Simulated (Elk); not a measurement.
# BeSe (F-43m) in Elk: tuning threads

Aim: find the choice of threads that runs BeSe fastest, at PBE. This setting moves, with any that are tied to it; all else stays.

Program: Elk 11.2.3 (patched build). These are calculated values, not measurements. Logs are shortened: lines on timing, memory, paths and dates and some standing lists are left out, and cuts for length are marked.

### 1 The structure

It takes space group F-43m (No. 216, cubic). The conventional cell has a = 5.070 Å, b = 5.070 Å, c = 5.070 Å, α = 90.00°, β = 90.00°, γ = 90.00°. Around Se (site symmetry -43m) lie 4 Be at 2.20 Å. Be (site symmetry -43m) has 4 Se at 2.20 Å as nearest neighbours.

### 2 With threads 56

Contents of elk.in:

```
tasks
  0

xctype
  20

rgkmax
  8.0

gmaxvr
  14.0

lmaxapw
  9

lmaxo
  8

nrmtscf
  1.5

nempty
  8

epspot
  1e-06

epsengy
  1e-05

maxscl
  120

stype
  3

swidth
  0.001837466

tforce
  .true.

sppath
  './'

avec
  0.00000000000 4.79045572593 4.79045572593
  4.79045572593 0.00000000000 4.79045572593
  4.79045572593 4.79045572593 0.00000000000

atoms
  2
  'Se.in'
  1
  0.7500000000 0.7500000000 0.7500000000   0.000 0.000 0.000
  'Be.in'
  1
  0.0000000000 0.0000000000 0.0000000000   0.000 0.000 0.000

ngridk
  9 9 9
```

Contents of Se.in:

```
 'Se'                                       : spsymb
 'selenium'                                 : spname
  -34.0000                                  : spzn
   143935.2749                              : spmass
  0.342997E-06    2.2600    37.1314    500    : rminsp, rmt, rmaxsp, nrmt
  12                                        : nstsp
   1   0   1   2.00000  T                   : nsp, lsp, ksp, occsp, spcore
   2   0   1   2.00000  T
   2   1   1   2.00000  T
   2   1   2   4.00000  T
   3   0   1   2.00000  T
   3   1   1   2.00000  T
   3   1   2   4.00000  T
   3   2   2   4.00000  F
   3   2   3   6.00000  F
   4   0   1   2.00000  F
   4   1   1   2.00000  F
   4   1   2   2.00000  F
   1                                        : apword
    0.1500   0  F                           : apwe0, apwdm, apwve
   0                                        : nlx
   5                                        : nlorb
   0   2                                    : lorbl, lorbord
    0.1500   0  F                           : lorbe0, lorbdm, lorbve
    0.1500   1  F
   1   2                                    : lorbl, lorbord
    0.1500   0  F                           : lorbe0, lorbdm, lorbve
    0.1500   1  F
   2   2                                    : lorbl, lorbord
    0.1500   0  F                           : lorbe0, lorbdm, lorbve
    0.1500   1  F
   2   2                                    : lorbl, lorbord
    0.1500   0  F                           : lorbe0, lorbdm, lorbve
   -1.9444   0  T
   0   2                                    : lorbl, lorbord
    0.1500   0  F                           : lorbe0, lorbdm, lorbve
   -0.6402   0  T
```

Contents of Be.in:

```
 'Be'                                       : spsymb
 'beryllium'                                : spname
  -4.00000                                  : spzn
   16428.20280                              : spmass
  0.100000E-05    1.6900    40.4673    300    : rminsp, rmt, rmaxsp, nrmt
   2                                        : nstsp
   1   0   1   2.00000  T                   : nsp, lsp, ksp, occsp, spcore
   2   0   1   2.00000  F
   1                                        : apword
    0.1500   0  F                           : apwe0, apwdm, apwve
   0                                        : nlx
   2                                        : nlorb
   0   2                                    : lorbl, lorbord
    0.1500   0  F                           : lorbe0, lorbdm, lorbve
    0.1500   1  F
   1   2                                    : lorbl, lorbord
    0.1500   0  F                           : lorbe0, lorbdm, lorbve
    0.1500   1  F
```

Potentials or basis: APW+lo.

Run with:

```bash
> OMP_NUM_THREADS=56 elk
```

It took 6.4 s on 56 threads of Arm Neoverse N1, host not shared; peak memory 0.69 GiB.

It converged, with:

| Quantity | Value |
| --- | --- |
| Free energy | -66533.5907 eV |
| Band gap on the k mesh | 2.62 eV, indirect (least direct gap 4.70 eV) |

### 3 With threads 32

elk.in is that of step 2.

Se.in is that of step 2.

Be.in is that of step 2.

Potentials or basis: APW+lo.

Run with:

```bash
> OMP_NUM_THREADS=32 elk
```

Run time: 6.4 s. Hardware: 32 threads of Arm Neoverse N1, host not shared; peak memory 0.33 GiB.

The run converged. Its results:

* Free energy: -66533.5907 eV
* Band gap on the k mesh: 2.62 eV, indirect (least direct gap 4.70 eV)

### 4 With threads 16

elk.in is that of step 3.

Se.in is that of step 3.

Be.in is that of step 3.

Run with:

```bash
> OMP_NUM_THREADS=16 elk
```

Wall time 8.2 s (16 threads of Arm Neoverse N1, host not shared); peak memory 0.2 GiB.

It converged, with:

| Item | Value |
| --- | --- |
| Free energy | -66533.5907 eV |
| Band gap on the k mesh | 2.62 eV, indirect (least direct gap 4.70 eV) |

### 5 With threads 8

elk.in is that of step 4.

Se.in is that of step 4.

Be.in is that of step 4.

Run with:

```bash
> OMP_NUM_THREADS=8 elk
```

Wall time 12 s (8 threads of Arm Neoverse N1, host not shared); peak memory 0.14 GiB.

The run converged. Its results:

```yaml
Free_energy: -66533.5907 eV
Band_gap_on_the_k_mesh: 2.62 eV, indirect (least direct gap 4.70 eV)
```

### 6 With threads 4

elk.in is that of step 5.

Se.in is that of step 5.

Be.in is that of step 5.

Potentials or basis: APW+lo.

Run with:

```bash
> OMP_NUM_THREADS=4 elk
```

Run time: 22 s. Hardware: 4 threads of Arm Neoverse N1, host not shared; peak memory 0.11 GiB.

It converged, with:

```yaml
Free_energy: -66533.5907 eV
Band_gap_on_the_k_mesh: 2.62 eV, indirect (least direct gap 4.70 eV)
```

### 7 With threads 2

elk.in is that of step 6.

Se.in is that of step 6.

Be.in is that of step 6.

Run with:

```bash
> OMP_NUM_THREADS=2 elk
```

It took 41 s on 2 threads of Arm Neoverse N1, host not shared; peak memory 0.08 GiB.

Results (log left out):

* Free energy: -66533.5907 eV
* Band gap on the k mesh: 2.62 eV, indirect (least direct gap 4.70 eV)

### 8 With threads 1

elk.in is that of step 7.

Se.in is that of step 7.

Be.in is that of step 7.

Potentials or basis: APW+lo.

Run with:

```bash
> OMP_NUM_THREADS=1 elk
```

INFO.OUT:

```text
┌─────────────────────────┐
│ Elk code version 11.2.3 │
└─────────────────────────┘

All units are atomic (Hartree, Bohr, etc.)

┌─────────────────────────────────────────────────┐
│ Ground-state run starting from atomic densities │
└─────────────────────────────────────────────────┘

Lattice vectors :
   0.000000000       4.790455726       4.790455726
   4.790455726       0.000000000       4.790455726
   4.790455726       4.790455726       0.000000000

Reciprocal lattice vectors :
 -0.6558024608      0.6558024608      0.6558024608
  0.6558024608     -0.6558024608      0.6558024608
  0.6558024608      0.6558024608     -0.6558024608

Unit cell volume      :    219.8672213
Brillouin zone volume :    1.128181873

Muffin-tin inner radius fraction :   0.1000000000E-01

Nuclei treated as point charges

Species : 1 (Se)
 parameters loaded from : Se.in
 name : selenium
 nuclear charge    :   -34.00000000
 electronic charge :    34.00000000
 atomic mass :    143935.2749
 muffin-tin radius :    2.260000000
 number of radial points in muffin-tin :    749
 inner part over the whole radius :   0.9972007845E-02
 number on inner part of muffin-tin    :    535
 approximate nuclear radius :   0.7785908700E-04
 number of mesh points to nuclear radius :    272
 atomic positions (lattice), magnetic fields (Cartesian) :
  1 :   0.00000000  0.00000000  0.00000000    0.00000000  0.00000000  0.00000000

Species : 2 (Be)
 parameters loaded from : Be.in
 name : beryllium
 nuclear charge    :   -4.000000000
 electronic charge :    4.000000000
 atomic mass :    16428.20280
 muffin-tin radius :    1.690000000
 number of radial points in muffin-tin :    449
 inner part over the whole radius :   0.9971417177E-02
 number on inner part of muffin-tin    :    309
 approximate nuclear radius :   0.4290726161E-04
 number of mesh points to nuclear radius :    128
 atomic positions (lattice), magnetic fields (Cartesian) :
  1 :   0.25000000  0.25000000  0.25000000    0.00000000  0.00000000  0.00000000

Total number of atoms per unit cell :    2
Total muffin-tin volume :    68.57043282
 ratio of muffin-tin to unit cell volume :   0.3118720126

Spin treatment :
 spin-unpolarised

Number of Bravais lattice symmetries :   48
Number of crystal symmetries         :   24
Crystal has no inversion symmetry
Complex Hermitian eigensolver will be used

k-point grid :      9     9     9
k-point offset :    0.000000000       0.000000000       0.000000000
k-point set is reduced with full crystal symmetry group
Total number of k-points :       55

Muffin-tin radius times maximum |G+k| :    8.000000000
 using average radius
Maximum |G+k| for APW functions       :    4.050632911
Maximum (1/2)|G+k|²                   :    8.203813491
Maximum |G| for potential and density :    14.00000000
[... 82 lines left out ...]
  species : 2 (Be)
   atom 1                    :    2.728143382     (  0.2024965145E-02)
 total in muffin-tins        :    34.94598373
 total calculated charge     :    37.99785749
 total charge                :    38.00000000
 error                       :   0.2142505152E-02

┌─────────────────┐
│ Loop number : 2 │
└─────────────────┘

Energies :
 Fermi                       :     0.10907771418356
 sum of occupied eigenvalues :     -1417.0078765374
 electron kinetic            :      2500.9860142797
 core electron kinetic       :      2292.5447899838
 Coulomb                     :     -4857.2098231068
 Coulomb potential           :     -3798.1502052086
 nuclear-nuclear             :     -291.80861136593
 electron-nuclear            :     -5337.0132033934
 Madelung                    :     -2958.1347205025
 xc potential                :     -119.84368560853
 exchange                    :     -89.182370548713
 correlation                 :     -1.8022647092504
 electron entropic           :    -0.36706498058153E-11
 total energy                :     -2447.2084440850
[... 9 lines left out ...]
Charges :
 core                        :    20.00000000
 valence                     :    18.00000000
 interstitial                :    3.053699867
 muffin-tins (core leakage)
  species : 1 (Se)
   atom 1                    :    32.21910087     (  0.1478290934E-03)
  species : 2 (Be)
   atom 1                    :    2.727199265     (  0.2025230390E-02)
 total in muffin-tins        :    34.94630013
 total calculated charge     :    37.99785717
 total charge                :    38.00000000
 error                       :   0.2142831178E-02

RMS change in Kohn-Sham potential (target) :    5.097373423     (  0.1000000000E-05)
Absolute change in total energy (target)   :    1.770932096     (  0.1000000000E-04)

[... 13 loops left out; their totals and residuals stand in TOTENERGY.OUT and RMSDVS.OUT ...]

┌──────────────────┐
│ Loop number : 16 │
└──────────────────┘

Energies :
 Fermi                       :     0.21942305582421
 sum of occupied eigenvalues :     -1412.7561387034
 electron kinetic            :      2503.1126711739
 core electron kinetic       :      2293.3839621953
 Coulomb                     :     -4857.1841146110
 Coulomb potential           :     -3797.5035634121
 nuclear-nuclear             :     -291.80861136593
 electron-nuclear            :     -5337.5233179352
 Madelung                    :     -2958.4323329050
 xc potential                :     -118.36524646530
 exchange                    :     -89.189914538615
 correlation                 :     -1.8030044295987
 electron entropic           :    -0.36902039153754E-11
 total energy                :     -2445.0643624053
[... 9 lines left out ...]
Charges :
 core                        :    20.00000000
 valence                     :    18.00000000
 interstitial                :    3.050649299
 muffin-tins (core leakage)
  species : 1 (Se)
   atom 1                    :    32.27958866     (  0.1470711804E-03)
  species : 2 (Be)
   atom 1                    :    2.669762044     (  0.2014766419E-02)
 total in muffin-tins        :    34.94935070
 total calculated charge     :    37.99786257
 total charge                :    38.00000000
 error                       :   0.2137427975E-02

RMS change in Kohn-Sham potential (target) :   0.8331326199E-07 (  0.1000000000E-05)
Absolute change in total energy (target)   :   0.2724178557E-05 (  0.1000000000E-04)

Convergence targets achieved

┌──────────────────┐
│ Loop number : 17 │
└──────────────────┘

Energies :
 Fermi                       :     0.21942307511625
 sum of occupied eigenvalues :     -1412.7561379076
 electron kinetic            :      2503.1126722097
 core electron kinetic       :      2293.3839627970
 Coulomb                     :     -4857.1841148958
 Coulomb potential           :     -3797.5035637637
 nuclear-nuclear             :     -291.80861136593
 electron-nuclear            :     -5337.5233181242
 Madelung                    :     -2958.4323330140
 xc potential                :     -118.36524635360
 exchange                    :     -89.189914534869
 correlation                 :     -1.8030044308550
 electron entropic           :    -0.36902042162138E-11
 total energy                :     -2445.0643616519
[... 9 lines left out ...]
Charges :
 core                        :    20.00000000
 valence                     :    18.00000000
 interstitial                :    3.050649336
 muffin-tins (core leakage)
  species : 1 (Se)
   atom 1                    :    32.27958863     (  0.1470711811E-03)
  species : 2 (Be)
   atom 1                    :    2.669762036     (  0.2014766441E-02)
 total in muffin-tins        :    34.94935066
 total calculated charge     :    37.99786257
 total charge                :    38.00000000
 error                       :   0.2137427999E-02

┌──────────────────────────────┐
│ Self-consistent loop stopped │
└──────────────────────────────┘

Warning : core states of species 1 leak from the muffin-tin :   0.1470711811E-03

Warning : core states of species 2 leak from the muffin-tin :   0.2014766441E-02

Warning : forces by one radial function for each l from d on (see nxlo)

Wrote STATE.OUT

Warning : forces can be off the total's slope at a low rgkmax or by a GGA

Forces :
 species :    1 (Se)
  atom :    1
   Hellmann-Feynman          :     0.00000000    0.00000000    0.00000000
   IBS                       :    -0.00000000   -0.00000000   -0.00000000
   total force               :     0.00000000   -0.00000000   -0.00000000
   total magnitude           :     0.00000000
 species :    2 (Be)
  atom :    1
   Hellmann-Feynman          :     0.00000000    0.00000000    0.00000000
   IBS                       :    -0.00000000   -0.00000000    0.00000000
   total force               :    -0.00000000    0.00000000    0.00000000
   total magnitude           :     0.00000000
```

It took 79 s on 1 thread of Arm Neoverse N1, host not shared; peak memory 0.07 GiB.

Results:

| Quantity | Value |
| --- | --- |
| Free energy | -66533.5907 eV |
| Band gap on the k mesh | 2.62 eV, indirect (least direct gap 4.70 eV) |

### 9 Summary

```tsv
threads	energy less the last converged row (meV/atom)	SCF cycles	wall time (s)	peak memory (GiB)
56	0.00	17	6.4	0.69
32	0.00	17	6.4	0.33
16	0.00	17	8.2	0.2
8	0.00	17	12	0.14
4	0.00	17	22	0.11
2	0.00	17	41	0.08
1	0.00	17	79	0.07
```

Fastest here: 56 (6.4 s), level within noise with 32; slowest of those that converged: 1 (79 s). These are single runs, one after another on one machine, so differences under about a fifth mean little.

Caveats: an odd mesh through Γ misses points on the zone boundary, where band edges often lie; some core charge leaks from the spheres.
